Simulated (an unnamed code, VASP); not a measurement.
# Cross-check of SiO2 (Quartz) between VASP and the unnamed code

Aim: how closely do two programs agree when they are given the same cell, functional and k mesh? The structure shown comes from an earlier run, which isn't shown and may have moved the atoms alone.

Program: the unnamed code. Level of theory: plane waves, with VASP 6.6.1 beside it; LDA. Results are calculated unless marked as measured.

### Step 1. Set-up

The structure is trigonal, space group P3_121 (No. 152). The conventional cell has a = 4.916 Å, b = 4.916 Å, c = 5.409 Å, α = 90.00°, β = 90.00°, γ = 120.00°. Si has 4 O at 1.61 Å nearest. O has 2 Si at 1.61 Å nearest. Farther neighbours and most contacts between anions are not listed.

### Step 2. The unnamed code: elastic constants, LDA

The unnamed code runs on its default PAW (the set named soft_2) files.

Elastic constants are differences of stresses under small strains, so they test the stress and the mesh.

The input, input.yaml:

```yaml
crystal:
  lattice:
    - [4.9158, 0.0, 0.0]
    - [-2.4579, 4.2572076799, 0.0]
    - [0.0, 0.0, 5.4091]
  atoms:
    - { symbol: Si, position: [0.5304023552, 0.0, 0.3333333333] }
    - { symbol: Si, position: [0.0, 0.5304023552, 0.6666666667] }
    - { symbol: Si, position: [0.4695976448, 0.4695976448, 0.0] }
    - { symbol: O, position: [0.1453243096, 0.413349885, 0.8813820095] }
    - { symbol: O, position: [0.586650115, 0.7319744246, 0.2147153428] }
    - { symbol: O, position: [0.2680255754, 0.8546756904, 0.5480486762] }
    - { symbol: O, position: [0.413349885, 0.1453243096, 0.1186179905] }
    - { symbol: O, position: [0.7319744246, 0.586650115, 0.7852846572] }
    - { symbol: O, position: [0.8546756904, 0.2680255754, 0.4519513238] }
kpoints:
  mp_grid: { grid: [6, 6, 4] }
hamiltonian:
  xc: lda
scf:
  occupations: { method: gaussian, width: 0.02 }
output:
  forces: true
  stress: true
  eigenvalues: true
elastic:
  mode: relaxed_ion
  stencil: two_point
```

Command:

```
$ dft run input.yaml --threads 8 --pin off --max-ram 16384MiB --backend cpu --events-out ev --progress --plain --runs-dir out
```

Numbers of over 12 decimals in the logs are rounded to 6 here.

Output:

```text
Engine: dft, aarch64-unknown-linux-gnu
Pseudopotentials: kind: paw
Pseudopotential: Si, paw, valence charge 4, recommended cutoff 420 eV (normal), Si.paw
Pseudopotential: O, paw, valence charge 6, recommended cutoff 420 eV (normal), O.paw
Functional definition: SPW92
  exchange = slater_x
  correlation = pw_c
Crystal: 9 atoms, lattice volume = 113.199 Å³
Basis set: ecut = 420 eV, 2209 PW (Γ)
Bands: 33, of which v1, the nominal top of the filled ones, is band 24 counted from 1 (23 counted from 0)
Symmetry: 6 space group operations
Space group: P3121 (ITA 152), of the structure as read, at distance tolerance 4.8e-5 Å
k-points: 24 of 144 (time reversal used)
Non-local potential: Si, projectors of the file, l = 0: 2, l = 1: 2, l = 2: 2
Non-local potential: O, projectors of the file, l = 0: 2, l = 1: 2, l = 2: 1
PAW form: soft (Blöchl's): semilocal exchange-correlation on the pseudo side does not see the compensation charge
PAW frozen core: Si, regenerated for the run's functional, and the local potential with it (the file was generated under x = pbe(κ = 0.804, μ = 0.219515), c = pbe(β = 0.066725))
PAW frozen core: O, regenerated for the run's functional, and the local potential with it (the file was generated under x = pbe(κ = 0.804, μ = 0.219515), c = pbe(β = 0.066725))
PAW one-centre angular grid: Si, 110 points (default); XC on 64 Gauss nodes
PAW one-centre angular grid: O, 110 points (default); XC on 64 Gauss nodes
Initial density: superposition of atomic densities (neutral atoms: chi_scale 0, normalization atom), corrected by the library's trained network
Initial wavefunctions: pseudopotential atomic-orbital guess
Functional: x = slater, c = lda
SCF iter   1: F=—  HF=-5168.208311 eV  |F-HF|=—  |Δ(HF+E_count)|=         —  Δρ=1.38e-2  dr2=1.93e-1  ethr=1.77e-3  ⟨swp⟩=7.2  Hψ=4224  notcnv=0  defer=4
preconditioner: auto → Resta (q_TF=auto, 2.365 Å⁻¹)  ε∞=3.1  [insulator: Δε(μ)=5.578 eV  Ē_g=16.564 eV  σ=0.020 eV  W_gap=1.00  n_scr=22 (ndim 8)  ℏωp=24.2 eV  f_vac=0.112  D(μ)=0.00/eV (n_scr^D=0)  ε∞_Penn≈3.1]
SCF iter   2: F=—  HF=-5168.153414 eV  |F-HF|=—  |Δ(HF+E_count)|=   5.49e-2  Δρ=3.60e-3  dr2=5.59e-3  ethr=4.03e-4  ⟨swp⟩=2.3  Hψ=1539  notcnv=0  defer=70
SCF iter   3: F=—  HF=-5168.152036 eV  |F-HF|=—  |Δ(HF+E_count)|=   1.38e-3  Δρ=1.72e-3  dr2=2.04e-3  ethr=1.17e-5  ⟨swp⟩=2.0  Hψ=1152  notcnv=0  defer=70
SCF iter   4: F=—  HF=-5168.151494 eV  |F-HF|=—  |Δ(HF+E_count)|=   5.41e-4  Δρ=1.51e-4  dr2=3.21e-5  ethr=4.25e-6  ⟨swp⟩=2.0  Hψ=1154  notcnv=0  defer=70
SCF iter   5: F=—  HF=-5168.151507 eV  |F-HF|=—  |Δ(HF+E_count)|=   1.30e-5  Δρ=2.69e-5  dr2=6.54e-7  ethr=6.70e-8  ⟨swp⟩=3.0  Hψ=1434  notcnv=0  defer=70
SCF iter   6: F=—  HF=-5168.151507 eV  |F-HF|=—  |Δ(HF+E_count)|=   8.03e-7  Δρ=5.08e-6  dr2=2.59e-8  ethr=1.36e-9  ⟨swp⟩=3.0  Hψ=1448  notcnv=0  defer=70
SCF iter   7: F=—  HF=-5168.151507 eV  |F-HF|=—  |Δ(HF+E_count)|=   3.27e-8  Δρ=9.41e-7  dr2=1.21e-9  ethr=5.39e-11  ⟨swp⟩=2.5  Hψ=998  notcnv=0  defer=70
SCF iter   8: F=—  HF=-5168.151507 eV  |F-HF|=—  |Δ(HF+E_count)|=   1.25e-9  Δρ=1.76e-7  dr2=3.59e-11  ethr=2.53e-12  ⟨swp⟩=2.9  Hψ=1203  notcnv=0  defer=70
SCF iter   9: F=—  HF=-5168.151507 eV  |F-HF|=—  |Δ(HF+E_count)|=  2.36e-11  Δρ=2.33e-8  dr2=6.37e-13  ethr=7.48e-14 (applied; sched 1.00e-12)  ⟨swp⟩=2.9  Hψ=1338  notcnv=0  defer=70
SCF iter  10: F=-5168.151507 eV  HF=-5168.151507 eV  |F-HF|=9.09e-13  |Δ(HF+E_count)|=  1.82e-12  Δρ=3.91e-9  dr2=1.20e-14  ethr=1.00e-12  ⟨swp⟩=11.2  Hψ=3349  notcnv=0
SCF 1 converged in 10 iterations: F = -5168.151507 eV  dr2 = 1.20e-14
  greatest PAW one-centre occupation: 0.857 electrons in one spin orbital (limit 2), on the O atom at site 7 (counted from 0), in its partial waves of l = 0
relax step   1: F+E_penalty+E_count = -5168.15150665 eV  Δ(F+E_penalty+E_count) = +0.000e0 eV  max|allowed force component| = 1.782e-3 eV/Å  Δτ_max = 0.0000 Å  (10 SCF iters, accepted)
[...]
relax step   5: F+E_penalty+E_count = -5168.15131300 eV  Δ(F+E_penalty+E_count) = -1.907e-7 eV  max|allowed force component| = 7.679e-5 eV/Å  Δτ_max = 0.0002 Å  (8 SCF iters, accepted)
[...]
relax step   6: F+E_penalty+E_count = -5168.15131300 eV  Δ(F+E_penalty+E_count) = -1.081e-9 eV  max|allowed force component| = 1.124e-5 eV/Å  Δτ_max = 0.0000 Å  (5 SCF iters, accepted)
iter 1 solved again at ethr=1.00e-12 eV; its pass at ethr=3.10e-3 eV (dr2=6.12e-14 eV) is discarded
SCF iter   1: F=—  HF=-5168.151313 eV  |F-HF|=—  |Δ(HF+E_count)|=         —  Δρ=8.03e-9  dr2=5.34e-14  ethr=1.00e-12  ⟨swp⟩=3.2  Hψ=6854  notcnv=0
SCF iter   2: F=-5168.151313 eV  HF=-5168.151313 eV  |F-HF|=9.09e-13  |Δ(HF+E_count)|=    0.00e0  Δρ=3.32e-9  dr2=1.58e-14  ethr=1.00e-12  ⟨swp⟩=4.2  Hψ=5044  notcnv=0
SCF 43 converged in 2 iterations: F = -5168.151313 eV  dr2 = 1.58e-14
SCF converged after 10 iterations
Free energy (F): -5168.151508 eV
Harris-Foulkes:  -5168.151508 eV  (|F-HF|=9.09e-13)
Internal energy: -5168.151508 eV  (E = F + TS)
E sigma→0 (E₀):  -5168.151508 eV
Fermi energy:    5.062411 eV
--- Per-component energies (eV) ---
  E_band       = -219.475455
  E_kinetic    = 1201.602019
  E_local      = -2953.445099  (includes V_loc(G=0)·N_el)
  E_nonlocal   = 376.576869
  E_hartree    = 1049.658477
  E_xc         = -602.448694
  E_vxc        = -705.030927  (∫ρ·V_xc dr)
  E_paw        = -2349.133049  (= ΣΔE_a)
  E_vpaw       = -238.511209  (= ΣTr[D̂ρ^β])
  E_aug_tail   = 0.015937  (compensation charges beyond the density's cutoff)
  E_ewald      = -1891.812490
  E_core_change = 0.834521  (= ΣΔE_core)
  E_smearing   = -0.000000  (= −TS)
  E_closure    = -0.000000  (closes the sum)
  Σ components = -5168.151508   (vs F -5168.151508, Δ=0.00e0)
--- Forces (eV/Å), atoms counted from 1 ---
  atom   1  Si    -0.00002589    -0.00000000    -0.00000000
  atom   2  Si     0.00001294    -0.00002242     0.00000000
  atom   3  Si     0.00001294     0.00002242    -0.00000000
  atom   4  O     -0.00001776     0.00001261    -0.00000696
  atom   5  O     -0.00000204    -0.00002168    -0.00000696
  atom   6  O      0.00001980     0.00000908    -0.00000696
  atom   7  O      0.00001980    -0.00000908     0.00000696
  atom   8  O     -0.00001776    -0.00001261     0.00000696
  atom   9  O     -0.00000204     0.00002168     0.00000696
  max |Σ_I F_I| component: 1.75e-17 eV/Å
--- Stress (GPa, compression-positive) ---
       -0.891357       0.000000       0.000000
        0.000000      -0.891357       0.000000
        0.000000       0.000000      -0.927199
  P = ⅓ Tr σ = -0.9033 GPa (-9.033 kbar)
--- Band table (eV; the first three rows and the last of 24) ---
  k-point 0: bands = [... 20 lower, 1.1727, 1.4937, 1.8708, 1.8708, 7.9308, 11.2060, 11.2060, 11.6849, ... 5 higher]
  k-point 1: bands = [... 20 lower, 1.0935, 1.6489, 1.9687, 2.0963, 8.5305, 11.0698, 11.1170, 11.1587, ... 5 higher]
  k-point 2: bands = [... 20 lower, 0.9581, 1.9757, 1.9757, 2.1064, 9.8763, 9.8763, 10.8909, 11.6726, ... 5 higher]
  k-point 23: bands = [... 20 lower, 1.2464, 1.4202, 1.6002, 1.6002, 11.0394, 11.6669, 11.6669, 12.0126, ... 5 higher]
--- Elastic constants: 3 strain directions × 2 members + reference (group order 6) ---
  dense FFT box of the reference and of every strained cell: 36×36×40
  strains applied: 11, 33, 23; error gains: componentwise 1.00 (the most a stress slope's error grows in a printed constant), spectral 1.41 (1 for all six strains in a standard setting)
  reference relaxed by the batch: 4 steps; max|allowed force component| 1.78e-3 eV/Å at the deck's positions, 2.59e-5 at the last accepted step, 2.59e-5 by the solve of record
  largest displacement 2.5e-4 Å; the constants are those of the deck's cell at these positions:
  atoms:
    - { symbol: Si, position: [0.530453, 0, 0.333333] }
    - { symbol: Si, position: [5.551115123125783e-17, 0.530453, 0.666667] }
    - { symbol: Si, position: [0.469547, 0.469547, 0] }
    - { symbol: O, position: [0.145286, 0.413364, 0.881388] }
    - { symbol: O, position: [0.586636, 0.731923, 0.214721] }
    - { symbol: O, position: [0.268077, 0.854714, 0.548054] }
    - { symbol: O, position: [0.413364, 0.145286, 0.118612] }
    - { symbol: O, position: [0.731923, 0.586636, 0.785279] }
    - { symbol: O, position: [0.854714, 0.268077, 0.451946] }
  C = ∂σ_k/∂η_j (tension-positive GPa; Voigt order 11 22 33 23 13 12):
        71.998      3.200      4.818     19.489     -0.000      0.000
         3.200     71.998      4.818    -19.489     -0.000     -0.000
         4.700      4.700     89.199      0.000      0.000      0.000
        19.427    -19.427      0.000     51.536      0.000      0.000
         0.000     -0.000     -0.000     -0.000     51.536     19.427
        -0.000      0.000     -0.000      0.000     19.489     34.399
  reference stress σ⁰ (GPa):      0.891      0.891      0.927     -0.000     -0.000     -0.000
  C* (energy form; C + prestress term) asymmetry max|C*_kj − C*_jk| = 8.249e-2 GPa — a small one proves nothing (zero by symmetry where the batch's group is 432, −43m or m−3m); a large one is finite-difference/SCF noise where every solve meets its electron count
  moduli (Voigt/Reuss/Hill, GPa): K = 28.74/28.40/28.57   G = 42.19/33.52/37.86   E = 78.78   ν = 0.040
  mechanically stable: yes (min eigenvalue of sym C = 21.71 GPa)
  strain η (Voigt 11):  stress-route row diagonal C_11 = 72.00 GPa, energy-path curvature d²(F+E_count+ΔE)/dδ²/Ω₀ = 71.92 GPa
         δ    σ_11 (GPa)             F (eV)   n_scf  n_hpsi   n_pw
    -2.000e-3       0.7476       -5168.1523504       2   12341   2232   relax 6 steps, max|allowed force component| 8.58e-6 eV/Å
     2.000e-3       1.0356       -5168.1501379       2   12287   2240   relax 5 steps, max|allowed force component| 2.23e-5 eV/Å
  strain η (Voigt 33):  stress-route row diagonal C_33 = 89.20 GPa, energy-path curvature d²(F+E_count+ΔE)/dδ²/Ω₀ = 87.34 GPa
         δ    σ_33 (GPa)             F (eV)   n_scf  n_hpsi   n_pw
    -2.000e-3       0.7475       -5168.1524823       2    6323   2232   relax 4 steps, max|allowed force component| 4.99e-5 eV/Å
     2.000e-3       1.1043       -5168.1502177       2    6304   2240   relax 5 steps, max|allowed force component| 3.82e-5 eV/Å
  strain η (Voigt 23):  stress-route row diagonal C_44 = 51.54 GPa, energy-path curvature d²(F+E_count+ΔE)/dδ²/Ω₀ = 51.41 GPa
         δ    σ_23 (GPa)             F (eV)   n_scf  n_hpsi   n_pw
    -2.000e-3      -0.1027       -5168.1513095       2   12372   2236   relax 6 steps, max|allowed force component| 3.15e-5 eV/Å
     2.000e-3       0.1034       -5168.1513130       2   12363   2236   relax 6 steps, max|allowed force component| 1.12e-5 eV/Å
```

The job ended after 2.1 min (8 threads of Arm Neoverse N1, shared host; peak memory 0.58 GiB).

Reading the cycles: dr2 is the Hartree energy of the density residual (eV), the measure of convergence; HF is the Harris–Foulkes estimate of the energy, which meets the free energy F at convergence.

[end of part 1 of 2]

[Lines on the potential files, build, host, timing and source positions are cut from VASP's logs without a mark.]

[Logs are printed without paths, hosts, clocks, repeated set-up lines and the standing remarks that a program may print on its own settings, such as how far it seeks lower states.]

[Hosts, paths, dates, database ids (printed as entryN), source tags and the programs' standing remarks are cut or masked in the printed files.]

[VASP runs that did not converge can be left out without a line of their own.]
